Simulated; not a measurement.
# Fe (Im-3m): further runs

One crystal, Fe, is run at these levels: RPBE+U, PBEsol+U, revPBE+U, PBE+D4+U; tasks: density of states, projected density of states, relaxation of cell and atoms, single point.

Everything below comes from runs of the program. Logs are shortened: lines on timing, memory, paths and dates and some standing lists are left out, and cuts for length are marked.

**1. The crystal as given**

Symmetry: Im-3m, No. 229, cubic system. The conventional cell has a = 2.886 Å, b = 2.886 Å, c = 2.886 Å, α = 90.00°, β = 90.00°, γ = 90.00°. Fe (site symmetry m-3m) has 8 Fe at 2.50 Å as nearest neighbours.

**2. Density of states, RPBE+U, collinear spin, ferromagnetic start**

input.yaml reads:

```yaml
crystal:
  lattice: { a: 2.886, b: 2.886, c: 2.886, alpha: 90.0, beta: 90.0, gamma: 90.0 }
  space_group: 229
  reduce_to_primitive: true
  atoms:
    - { symbol: Fe, wyckoff: "2a", position: [0.0, 0.0, 0.0], spin: 3.0 }
hamiltonian:
  xc: rpbe
  pseudopotentials: { kind: paw }
  hubbard: { sites: [{ species: Fe, l: d, u_eff: 4.5 }] }
magnetization:
  spin_polarized: true
kpoints:
  mp_grid: { grid: [13, 13, 13] }
scf:
  occupations: { method: methfessel_paxton, width: 0.01 }
  n_extra_bands: 6
output:
  forces: true
  stress: true
  eigenvalues: true
  dos: { projected: false, de: 0.05, nscf_kmesh: { grid: [20, 20, 20] } }
```

Potentials or basis: built-in PAW.

Run with:

```sh
$ dft run input.yaml --threads 1 --pin off --max-ram 2560MiB --backend cpu --events-out ev --progress --plain --runs-dir out
```

Log:

```text
Warning: RAYON_NUM_THREADS=1 ignored (pool sized by the plan → 1); use --threads N
crystal.space_group: 229 is read as Im-3m: the typed cell holds Fe2 (Fe 2a). Least distances (Å): Fe–Fe 2.499
Fe: projections on atomic orbitals take those of the free atom [Ne] 3s2 3p6 3d6 4s2, of charge +0.00 (hamiltonian.pseudopotentials.projection_atoms); the dataset's partial waves leave at most 1.1e-6 of an orbital's norm unspanned inside its sphere
scf.n_extra_bands = 6 over 8 filled bands (N_el = 16.0): the run solves 14 bands
Engine: dft, x86_64-unknown-linux-gnu
Pseudopotentials: kind: paw
Pseudopotential: Fe, paw, valence charge 16, recommended cutoff 420 eV (normal), Fe.paw
Functional definition: RPBE
  parameter kappa = 0.804
  parameter beta = 0.06672455060314922
  exchange = rpbe_x(kappa = kappa, mu = beta*pi^2/3)
  correlation = pbe_c(beta = beta)
Crystal: 1 atoms, lattice volume = 12.019 Å³
Basis set: ecut = 420 eV, 225 PW (Γ), exchange–correlation on 36×36×36 points (8 copies of the dense FFT grid, shifted against one another)
Bands: 14, of which v1, the nominal top of the filled ones, is band 8 counted from 1 (7 counted from 0)
Symmetry: 48 space group operations
Space group: Im-3m (ITA 229), of the structure as read, at distance tolerance 2.3e-5 Å
Magnetic group: BNS 229.140 (UNI 1642), of the structure as read, at distance tolerance 2.3e-5 Å
k-points: 84 of 2197
Non-local potential: Fe, projectors of the file, l = 0: 3, l = 1: 2, l = 2: 3, l = 3: 1
PAW form: soft (Blöchl's): semilocal exchange-correlation on the pseudo side does not see the compensation charge
PAW frozen core: Fe, regenerated for the run's functional, and the local potential with it (the file was generated under x = pbe(κ = 0.804, μ = 0.2195149727645171), c = pbe(β = 0.06672455060314922))
PAW one-centre angular grid: Fe, 590 points (default); XC on 64 Gauss nodes
Initial density: superposition of atomic densities (chi_scale 0.1, normalization cell)
Starting moments: Σ|m| = 3 μB on 1 of 1 site
Initial wavefunctions: pseudopotential atomic-orbital guess
Functional: x = rpbe, c = pbe(β = 0.06672455060314922)
iter 1 solved again at ethr=1.03e-3 eV; its pass at ethr=3.10e-3 eV (dr2=1.65e-1 eV) is discarded
SCF iter   1: F=—  HF=-4482.041094 eV  |F-HF|=—  |Δ(HF+E_count)|=         —  Δρ=7.54e-2 (↑3.14e-2 ↓7.54e-2)  dr2=1.65e-1  dr2_m=3.11e-1  M=2.980 μB ∫|m|=3.079 μB  β_m=1.00  ethr=1.03e-3  ⟨swp⟩=1.0  Hψ=15039  notcnv=0
preconditioner: auto → none  [metal: Δε(μ)=0.002 eV  Ē_g=15.457 eV  σ=0.010 eV  W_gap=0.12  n_scr=0 (ndim 8)  ℏωp=30.3 eV  f_vac=0.000  D(μ)=2.43/eV (n_scr^D=42)]
SCF iter   2: F=—  HF=-4482.149093 eV  |F-HF|=—  |Δ(HF+E_count)|=   1.08e-1  Δρ=1.34e-2 (↑1.03e-2 ↓1.34e-2)  dr2=4.74e-3  dr2_m=1.20e-2  M=2.928 μB ∫|m|=3.130 μB  β_m=1.00  ethr=1.03e-3  ⟨swp⟩=2.5  Hψ=4083  notcnv=0
SCF iter   3: F=—  HF=-4482.206904 eV  |F-HF|=—  |Δ(HF+E_count)|=   5.78e-2  Δρ=7.22e-3 (↑4.14e-3 ↓7.22e-3)  dr2=3.22e-3  dr2_m=1.47e-3  M=2.928 μB ∫|m|=3.158 μB  β_m=1.00  ethr=2.96e-5  ⟨swp⟩=2.5  Hψ=5391  notcnv=0  defer=42
SCF iter   4: F=—  HF=-4482.242967 eV  |F-HF|=—  |Δ(HF+E_count)|=   3.61e-2  Δρ=2.13e-3 (↑8.11e-4 ↓2.13e-3)  dr2=1.11e-4  dr2_m=1.80e-4  M=2.928 μB ∫|m|=3.167 μB  β_m=1.00  ethr=2.01e-5  ⟨swp⟩=2.6  Hψ=4969  notcnv=0  defer=42
SCF iter   5: F=—  HF=-4482.269118 eV  |F-HF|=—  |Δ(HF+E_count)|=   2.62e-2  Δρ=2.46e-3 (↑2.46e-3 ↓2.45e-3)  dr2=1.28e-3  dr2_m=9.26e-5  M=2.928 μB ∫|m|=3.167 μB  β_m=0.30  ethr=6.91e-7  ⟨swp⟩=2.1  Hψ=4642  notcnv=0  defer=42
Mixer restart at iter 5: flushing history
spin-set hold released at iteration 5 (site moments contracting): the magnetisation degrees of freedom join the quasi-Newton model from the next iteration; the mixer history was flushed
SCF iter   6: F=—  HF=-4482.285007 eV  |F-HF|=—  |Δ(HF+E_count)|=   1.59e-2  Δρ=2.62e-3 (↑1.14e-3 ↓2.62e-3)  dr2=2.83e-4  dr2_m=1.74e-4  M=2.928 μB ∫|m|=3.169 μB  β_m=0.65  ethr=6.91e-7  ⟨swp⟩=2.2  Hψ=4742  notcnv=0  defer=44
SCF iter   7: F=—  HF=-4482.311544 eV  |F-HF|=—  |Δ(HF+E_count)|=   2.65e-2  Δρ=6.76e-3 (↑4.10e-3 ↓6.76e-3)  dr2=7.76e-3  dr2_m=5.06e-4  M=2.921 μB ∫|m|=3.156 μB  β_m=0.61  ethr=6.91e-7  ⟨swp⟩=2.8  Hψ=5452  notcnv=0  defer=47
SCF iter   8: F=—  HF=-4482.312652 eV  |F-HF|=—  |Δ(HF+E_count)|=   1.11e-3  Δρ=2.99e-3 (↑1.86e-3 ↓2.99e-3)  dr2=3.99e-4  dr2_m=3.79e-4  M=2.915 μB ∫|m|=3.160 μB  β_m=0.80  ethr=6.91e-7  ⟨swp⟩=3.0  Hψ=5718  notcnv=0  defer=123
[... 57 lines left out ...]
SCF iter   3: F=—  HF=-4482.474932 eV  |F-HF|=—  |Δ(HF+E_count)|=   1.95e-3  Δρ=1.52e-3 (↑5.51e-4 ↓1.52e-3)  dr2=2.29e-4  dr2_m=4.01e-5  M=2.898 μB ∫|m|=2.967 μB  ethr=6.25e-6  ⟨swp⟩=1.0  Hψ=30886  notcnv=0
SCF iter   4: F=—  HF=-4482.474992 eV  |F-HF|=—  |Δ(HF+E_count)|=   6.00e-5  Δρ=5.24e-5 (↑5.24e-5 ↓3.21e-5)  dr2=5.52e-7  dr2_m=2.58e-8  M=2.898 μB ∫|m|=2.963 μB  ethr=2.78e-6  ⟨swp⟩=1.0  Hψ=21952  notcnv=0
SCF iter   5: F=-4482.474992 eV  HF=-4482.474992 eV  |F-HF|=2.88e-9  |Δ(HF+E_count)|=   4.62e-8  Δρ=3.90e-6 (↑3.90e-6 ↓2.81e-6)  dr2=2.24e-9  dr2_m=1.11e-10  M=2.898 μB ∫|m|=2.964 μB  ethr=6.25e-10  ⟨swp⟩=1.5  Hψ=22791  notcnv=0
SCF iter   6: F=-4482.474992 eV  HF=-4482.474992 eV  |F-HF|=2.92e-9  |Δ(HF+E_count)|=  1.18e-10  Δρ=3.88e-6 (↑3.88e-6 ↓2.93e-6)  dr2=2.29e-9  dr2_m=1.06e-10  M=2.898 μB ∫|m|=2.964 μB  ethr=1.40e-11  ⟨swp⟩=1.1  Hψ=31642  notcnv=0
SCF 6 converged in 6 iterations: F = -4482.474992 eV  dr2 = 2.29e-9
iter 1 solved again at ethr=8.17e-8 eV; its pass at ethr=3.10e-3 eV (dr2=1.31e-5 eV) is discarded
SCF iter   1: F=—  HF=-4482.463647 eV  |F-HF|=—  |Δ(HF+E_count)|=         —  Δρ=9.51e-4 (↑9.24e-4 ↓9.51e-4)  dr2=1.31e-5  dr2_m=8.83e-5  M=2.909 μB ∫|m|=2.971 μB  β_m=0.30  ethr=8.17e-8  ⟨swp⟩=1.1  Hψ=54872  notcnv=0
preconditioner: auto → none  [metal: Δε(μ)=0.006 eV  Ē_g=16.038 eV  σ=0.010 eV  W_gap=0.45  n_scr=0 (ndim 8)  ℏωp=30.3 eV  f_vac=0.000  D(μ)=0.56/eV (n_scr^D=0)]
SCF iter   2: F=—  HF=-4482.463694 eV  |F-HF|=—  |Δ(HF+E_count)|=   4.75e-5  S|Δr|=    0.00e0  Δρ=7.26e-4 (↑6.01e-4 ↓7.26e-4)  dr2=5.69e-6  dr2_m=4.43e-5  M=2.909 μB ∫|m|=2.971 μB  β_m=0.65  ethr=8.17e-8  ⟨swp⟩=1.0  Hψ=9604  notcnv=0
SCF iter   3: F=—  HF=-4482.463774 eV  |F-HF|=—  |Δ(HF+E_count)|=   7.92e-5  S|Δr|=    0.00e0  Δρ=2.59e-4 (↑2.49e-4 ↓2.59e-4)  dr2=1.45e-5  dr2_m=1.15e-6  M=2.909 μB ∫|m|=2.971 μB  β_m=0.59  ethr=3.56e-8  ⟨swp⟩=2.0  Hψ=15906  notcnv=0
SCF iter   4: F=—  HF=-4482.463774 eV  |F-HF|=—  |Δ(HF+E_count)|=   5.80e-7  S|Δr|=    0.00e0  Δρ=1.65e-4 (↑8.73e-5 ↓1.65e-4)  dr2=1.78e-6  dr2_m=8.94e-7  M=2.909 μB ∫|m|=2.971 μB  β_m=0.80  ethr=3.56e-8  ⟨swp⟩=2.0  Hψ=15913  notcnv=0
SCF iter   5: F=—  HF=-4482.463782 eV  |F-HF|=—  |Δ(HF+E_count)|=   8.23e-6  S|Δr|=    0.00e0  Δρ=6.85e-5 (↑6.28e-6 ↓6.85e-5)  dr2=1.25e-7  dr2_m=1.45e-7  M=2.909 μB ∫|m|=2.971 μB  β_m=0.90  ethr=1.11e-8  ⟨swp⟩=2.0  Hψ=14519  notcnv=0
SCF iter   6: F=-4482.463784 eV  HF=-4482.463784 eV  |F-HF|=4.47e-8  |Δ(HF+E_count)|=   1.32e-6  S|Δr|=    0.00e0  Δρ=2.43e-5 (↑4.85e-6 ↓2.43e-5)  dr2=2.09e-8  dr2_m=2.02e-8  M=2.909 μB ∫|m|=2.971 μB  ethr=6.25e-10  ⟨swp⟩=5.0  Hψ=44201  notcnv=0
SCF 7 converged in 6 iterations: F = -4482.463784 eV  dr2 = 2.09e-8
iter 1 solved again at ethr=3.66e-9 eV; its pass at ethr=3.10e-3 eV (dr2=5.85e-7 eV) is discarded
SCF iter   1: F=—  HF=-4482.474992 eV  |F-HF|=—  |Δ(HF+E_count)|=         —  Δρ=3.83e-6 (↑3.83e-6 ↓2.89e-6)  dr2=2.19e-9  dr2_m=1.09e-10  M=2.898 μB ∫|m|=2.964 μB  β_m=0.30  ethr=3.66e-9  ⟨swp⟩=3.0  Hψ=74713  notcnv=0
preconditioner: auto → none  [metal: Δε(μ)=0.002 eV  Ē_g=16.043 eV  σ=0.100 eV  W_gap=0.00  n_scr=0 (ndim 8)  ℏωp=30.3 eV  f_vac=0.000  D(μ)=0.68/eV (n_scr^D=12)]
SCF iter   2: F=-4482.474992 eV  HF=-4482.474992 eV  |F-HF|=1.20e-10  |Δ(HF+E_count)|=  4.90e-10  Δρ=1.27e-6 (↑9.92e-7 ↓1.27e-6)  dr2=2.61e-10  dr2_m=5.79e-11  M=2.898 μB ∫|m|=2.964 μB  ethr=1.37e-11  ⟨swp⟩=2.6  Hψ=19431  notcnv=0
SCF 8 converged in 2 iterations: F = -4482.474992 eV  dr2 = 2.61e-10
this state was not tested for a lower state beside it, because cold or Methfessel-Paxton smearing, or corrected tetrahedra, fill the levels in a way that the test cannot read (fill_not_monotonic; see scf.lower_state_search)
NSCF: frozen V_eff on 1166 k-points
SCF converged after 6 iterations
Magnetization: 2.9094 μB (9.4547 up, 6.5453 down)
Absolute magnetization: 2.9711 μB (∫|ρ↑−ρ↓|, with the PAW one-centre terms)
Spin contamination: 0.0856 ħ² per cell (⟨S²⟩ above its minimum at these occupations)
Per-site moments (μB) at R_I (Å): [(2.8958901645696, 1.0309815925702797)]
Free energy (F): -4482.463784 eV
Harris-Foulkes:  -4482.463784 eV  (|F-HF|=4.47e-8)
Internal energy: -4482.463781 eV  (E = F + TS)
E sigma→0 (E₀):  -4482.463783 eV
Entropy (-TS):   -0.000003 eV (-0.003 meV/atom)
Fermi energy:    17.967270 eV
--- Per-component energies (eV) ---
  E_band       = -230.762927
  E_kinetic    = 349.408053
  E_local      = -2145.888592  (includes V_loc(G=0)·N_el)
  E_nonlocal   = 225.246340
  E_hartree    = 903.871258
  E_xc         = -117.106636
  E_vxc        = -150.452979  (∫ρ·V_xc dr)
  E_hubbard    = 1.831246  (on-site DFT+U / exact-exchange correction)
  E_vhub       = -11.536043  (the Hubbard potential's part of the band-sum identity)
  E_paw        = -1375.568277  (= ΣΔE_a)
  E_vpaw       = -305.276868  (= ΣTr[D̂ρ^β])
  E_aug_tail   = 0.000907  (compensation charges beyond the density's cutoff)
  E_ewald      = -2324.209962
  E_core_change = -0.048119  (= ΣΔE_core)
  E_smearing   = -0.000003  (= −TS)
  E_closure    = 0.000000  (closes the sum)
  Σ components = -4482.463784   (vs F -4482.463784, Δ=0.00e0)
--- Forces (eV/Å), atoms counted from 1 ---
  atom   1  Fe     0.00000000     0.00000000     0.00000000
  max |Σ_I F_I| component: 2.47e-32 eV/Å
--- Stress (GPa, compression-positive) ---
       37.660987      -8.095753       0.000000
       -8.095753      37.660987       0.000000
       -0.000000       0.000000      25.295051
  P = ⅓ Tr σ = 33.5390 GPa (335.390 kbar)
--- Band table (eV; the first three rows and the last of 686) ---
  k-point 0 ↑: bands = ["-70.3411", "-36.3457", "-36.0400", "-36.0321", "9.1145", "12.8536", "13.5120", "13.5369", "14.4356", "14.4527", "41.0936", "41.1319", "41.1423", "46.1838"]
  k-point 1 ↑: bands = ["-70.3375", "-36.3524", "-36.0525", "-36.0399", "9.3469", "12.7924", "13.4600", "13.6610", "14.4409", "14.4429", "39.7385", "40.8249", "40.9447", "45.4045"]
  k-point 2 ↑: bands = ["-70.3278", "-36.3710", "-36.1085", "-36.0398", "9.9927", "12.6255", "13.3174", "14.0157", "14.4585", "14.4696", "36.7639", "39.6788", "40.6160", "43.3598"]
  k-point 342 ↓: bands = ["-66.8255", "-33.1157", "-33.0247", "-33.0203", "15.8465", "16.9184", "19.4422", "20.2505", "22.9731", "26.7005", "27.5958", "27.6569", "34.0073", "34.5326"]
Occupation matrices written to <dir>
```

Run time: 89 s. Hardware: 1 thread of Intel Xeon Platinum 8259CL at 2.50GHz (Skylake/Cascade Lake), shared host; peak memory 0.73 GiB.

The run converged, but a check on its numbers failed (symmetry, net force, bounds or a known fault of this set-up), so they aren't taken as properties of the crystal.

Caveat: the magnetic or orbital state may not be the lowest; the result breaks the symmetry of the cell; the pressure on the cell as given is tens of GPa; the PAW data sets come from PBE, with cores solved anew for the run's functional, which leaves a small shift of forces and pressure; the U is typed as a test and isn't derived for this compound.

(Part 1 of 2 ends here.)
